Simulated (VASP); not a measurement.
Here is a VASP 6.6.1 calculation.

File run.py:

```python
from ase import Atoms
from ase.calculators.vasp import Vasp
from ase.dft.bandgap import bandgap

atoms = Atoms(
    ['Se', 'Ge'],
    cell=[[0.0, 2.8084536552, 2.8084536552], [2.8084536552, 0.0, 2.8084536552], [2.8084536552, 2.8084536552, 0.0]],
    scaled_positions=[[0.5, 0.5, 0.5], [0.0, 0.0, 0.0]],
    pbc=True,
)
calc = Vasp(
    directory='calc',
    xc='pbesol',
    pp='PBE',
    setups='minimal',
    prec='Accurate',
    encut=500,
    ediff=1e-06,
    ismear=0,
    sigma=0.02,
    lreal=False,
    lasph=True,
    nelm=60,
    algo='Normal',
    isif=2,
    lwave=False,
    lcharg=False,
    kpts=[8, 8, 8],
    gamma=True,
)
atoms.calc = calc

print('energy (eV):', atoms.get_potential_energy())
print('free energy (eV):', atoms.get_potential_energy(force_consistent=True))
print('forces (eV/A):')
print(atoms.get_forces())
print('stress (eV/A^3, Voigt):', atoms.get_stress())
print('Fermi level (eV):', calc.get_fermi_level())
gap, top, bottom = bandgap(calc)
print('band gap (eV):', gap, 'from (spin, k, band)', top, 'to', bottom)
```

Potentials or basis: VASP PAW PBE potentials, release 64 (Se, Ge).

Run with:

```sh
$ python run.py
```

(1) Estimate the pressure.

(2) Estimate the band gap on the k mesh.

## Answers

(1) -1.7 GPa.

(2) 0.21 eV, direct.

Caveat: the PAW data sets were made with another functional, which shifts forces and pressure a little.

Cost: the PBEsol single point behind this (2 atoms in its input) took 27 s (wall time) on one MPI rank of AMD EPYC 7571. The host was shared with other jobs, which can slow a run.
